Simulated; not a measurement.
# Ge with a defect (In on a Ge site): a single-point run

The task is a single point on Ge with a defect (In on a Ge site) that gives the gradients at the nuclei.

Computed with an electronic-structure code (DFT, PBE, plane-wave PAW, default files, scalar-relativistic, unless a step's input says otherwise).

### Step 1. The structure to begin with

The structure is cubic, space group F-43m (No. 216). The conventional cell has a = 16.973 Å, b = 16.973 Å, c = 16.973 Å, α = 90.00°, β = 90.00°, γ = 90.00°. In (site symmetry -43m) has 4 Ge at 2.45 Å as nearest neighbours. Ge (site symmetry m) has 4 Ge at 2.45 Å as nearest neighbours. Around Ge (site symmetry 3m) lie 4 Ge at 2.45 Å. Around Ge (site symmetry 2mm) lie 4 Ge at 2.45 Å. Around Ge (site symmetry 3m) lie 1 In at 2.45 Å and 3 Ge at 2.45 Å. Only part of the 10 independent sites is listed.

The input asks for a charge of -1 e on the cell.

Coordinates:

```cif
data_structure
_symmetry_space_group_name_H-M 'F-43m'
_symmetry_Int_Tables_number 216
_cell_length_a 16.9735
_cell_length_b 16.9735
_cell_length_c 16.9735
_cell_angle_alpha 90.000
_cell_angle_beta 90.000
_cell_angle_gamma 90.000
_cell_volume 4890.03
loop_
_atom_site_label
_atom_site_type_symbol
_atom_site_symmetry_multiplicity
_atom_site_Wyckoff_symbol
_atom_site_fract_x
_atom_site_fract_y
_atom_site_fract_z
_atom_site_occupancy
In1 In 4 a 0.00000 0.00000 0.00000 1
Ge1 Ge 48 h 0.16667 0.00000 0.16667 1
Ge2 Ge 16 e 0.83333 0.33333 0.16667 1
Ge3 Ge 16 e 0.16667 0.16667 0.33333 1
Ge4 Ge 24 f 0.50000 0.16667 0.00000 1
Ge5 Ge 16 e 0.08333 0.41667 0.58333 1
Ge6 Ge 24 g 0.25000 0.41667 0.75000 1
Ge7 Ge 48 h 0.58333 0.25000 0.91667 1
Ge8 Ge 16 e 0.41667 0.08333 0.91667 1
Ge9 Ge 4 c 0.25000 0.25000 0.25000 1
```

### Step 2. The calculation

Contents of input.yaml:

```yaml
crystal:
  lattice:
    - [0.0, 8.48673, 8.48673]
    - [8.48673, 0.0, 8.48673]
    - [8.48673, 8.48673, 0.0]
  atoms:
    - { symbol: In, position: [0.0, 0.0, 0.0] }
    - { symbol: Ge, position: [0.0, 0.0, 0.3333333333] }
    - { symbol: Ge, position: [0.0, 0.0, 0.6666666667] }
    - { symbol: Ge, position: [0.0, 0.3333333333, 0.0] }
    - { symbol: Ge, position: [0.0, 0.3333333333, 0.3333333333] }
    - { symbol: Ge, position: [0.0, 0.3333333333, 0.6666666667] }
    - { symbol: Ge, position: [0.0, 0.6666666667, 0.0] }
    - { symbol: Ge, position: [0.0, 0.6666666667, 0.3333333333] }
    - { symbol: Ge, position: [0.0, 0.6666666667, 0.6666666667] }
    - { symbol: Ge, position: [0.3333333333, 0.0, 0.0] }
    - { symbol: Ge, position: [0.3333333333, 0.0, 0.3333333333] }
    - { symbol: Ge, position: [0.3333333333, 0.0, 0.6666666667] }
    - { symbol: Ge, position: [0.3333333333, 0.3333333333, 0.0] }
    - { symbol: Ge, position: [0.3333333333, 0.3333333333, 0.3333333333] }
    - { symbol: Ge, position: [0.3333333333, 0.3333333333, 0.6666666667] }
    - { symbol: Ge, position: [0.3333333333, 0.6666666667, 0.0] }
    - { symbol: Ge, position: [0.3333333333, 0.6666666667, 0.3333333333] }
    - { symbol: Ge, position: [0.3333333333, 0.6666666667, 0.6666666667] }
    - { symbol: Ge, position: [0.6666666667, 0.0, 0.0] }
    - { symbol: Ge, position: [0.6666666667, 0.0, 0.3333333333] }
    - { symbol: Ge, position: [0.6666666667, 0.0, 0.6666666667] }
    - { symbol: Ge, position: [0.6666666667, 0.3333333333, 0.0] }
    - { symbol: Ge, position: [0.6666666667, 0.3333333333, 0.3333333333] }
    - { symbol: Ge, position: [0.6666666667, 0.3333333333, 0.6666666667] }
    - { symbol: Ge, position: [0.6666666667, 0.6666666667, 0.0] }
    - { symbol: Ge, position: [0.6666666667, 0.6666666667, 0.3333333333] }
    - { symbol: Ge, position: [0.6666666667, 0.6666666667, 0.6666666667] }
    - { symbol: Ge, position: [0.0833333333, 0.0833333333, 0.0833333333] }
    - { symbol: Ge, position: [0.0833333333, 0.0833333333, 0.4166666667] }
    - { symbol: Ge, position: [0.0833333333, 0.0833333333, 0.75] }
    - { symbol: Ge, position: [0.0833333333, 0.4166666667, 0.0833333333] }
    - { symbol: Ge, position: [0.0833333333, 0.4166666667, 0.4166666667] }
    - { symbol: Ge, position: [0.0833333333, 0.4166666667, 0.75] }
    - { symbol: Ge, position: [0.0833333333, 0.75, 0.0833333333] }
    - { symbol: Ge, position: [0.0833333333, 0.75, 0.4166666667] }
    - { symbol: Ge, position: [0.0833333333, 0.75, 0.75] }
    - { symbol: Ge, position: [0.4166666667, 0.0833333333, 0.0833333333] }
    - { symbol: Ge, position: [0.4166666667, 0.0833333333, 0.4166666667] }
    - { symbol: Ge, position: [0.4166666667, 0.0833333333, 0.75] }
    - { symbol: Ge, position: [0.4166666667, 0.4166666667, 0.0833333333] }
    - { symbol: Ge, position: [0.4166666667, 0.4166666667, 0.4166666667] }
    - { symbol: Ge, position: [0.4166666667, 0.4166666667, 0.75] }
    - { symbol: Ge, position: [0.4166666667, 0.75, 0.0833333333] }
    - { symbol: Ge, position: [0.4166666667, 0.75, 0.4166666667] }
    - { symbol: Ge, position: [0.4166666667, 0.75, 0.75] }
    - { symbol: Ge, position: [0.75, 0.0833333333, 0.0833333333] }
    - { symbol: Ge, position: [0.75, 0.0833333333, 0.4166666667] }
    - { symbol: Ge, position: [0.75, 0.0833333333, 0.75] }
    - { symbol: Ge, position: [0.75, 0.4166666667, 0.0833333333] }
    - { symbol: Ge, position: [0.75, 0.4166666667, 0.4166666667] }
    - { symbol: Ge, position: [0.75, 0.4166666667, 0.75] }
    - { symbol: Ge, position: [0.75, 0.75, 0.0833333333] }
    - { symbol: Ge, position: [0.75, 0.75, 0.4166666667] }
    - { symbol: Ge, position: [0.75, 0.75, 0.75] }
total_charge: -1
kpoints:
  mp_grid: { grid: [2, 2, 2] }
scf:
  occupations: { method: fixed }
  max_iter: 80
hamiltonian:
  xc: pbe
  pseudopotentials: { kind: paw }
output:
  forces: true
  stress: true
  populations: true
  efg:
    quadrupole_moments_barn: { In: 0.772, Ge: -0.196 }
    contact_densities: true
```

On the command line:

```bash
dft run input.yaml --threads 4 --pin off --max-ram 8192MiB --backend cpu --events-out ev --progress --plain --runs-dir out
```

What happens when this is run?

The program finished normally, with warnings (gradients without spin orbit, slots ram shed, unresolved pair at count). Its log warns: «a fill by count may have filled part of one level: at k-index 0 the highest filled band, 8.773064 eV, and the lowest empty band, 8.773064 eV, stand 3.375e-14 eV apart ...»

In the input, scf.occupations.method is fixed; scf.occupations.width is missing. The risk: fixed occupations where they can't hold. The run converged, but that does not make its result sound.

Run again and compare: set scf.occupations.method to fermi_dirac and scf.occupations.width to 0.01.

Time and hardware: of two timed runs behind this (inputs of 54 atoms), the shorter took 72 s of wall time and the longer 92 s, on 4 threads of Arm Neoverse V2. The hosts were shared, so the times are rough. The program was a development build.
